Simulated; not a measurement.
## Mn3Si: the effect of functional

Crystal: Mn3Si.

```xyz
4
Lattice="0.0000 2.8986 2.8986 2.8986 0.0000 2.8986 2.8986 2.8986 0.0000" Properties=species:S:1:pos:R:3 pbc="T T T"
Mn    4.3480    4.3480    4.3480
Mn    1.4493    1.4493    1.4493
Mn    2.8986    2.8986    2.8986
Si    0.0000    0.0000    0.0000
```

The cell isn't the ideal one: volume scaled by 1.04.

Alike in all runs:

```yaml
Program: an electronic-structure code
Task: single point
Potentials_or_basis: all-electron LAPW, scalar-relativistic
Cutoff: 274 eV (chosen from the basis error)
Basis_error_allowed: 0.002 eV/atom
k_mesh: 8 × 8 × 8
Occupations: fermi-dirac, width 0.05 eV
Spin: collinear spin, ferromagnetic start
Starting_moments: "[4.0, 4.0, 4.0, 0.0] μB"
```

Question: One run gave: pressure -28.2 GPa; moment 1.02 μB. Which functional did it use?
A. r2SCAN
B. PBEsol
C. LDA

Answer: C.

```tsv
functional	pressure (GPa)	moment (μB)
LDA	-28.2	1.02
PBEsol	-21.5	1.01
r2SCAN	-8.5	1.00
```

Caveats: the starting moments weren't kept.

Runs at the PBE level aren't shown here.

Wall time of the runs with 4 atoms in the input: LDA single point, 18 s; PBEsol single point, 19 s; r2SCAN single point, 4.8 min. They ran on 4 threads of Arm Neoverse V1. Each time covers all that its run computed. The hosts were shared, and the program was a development build.
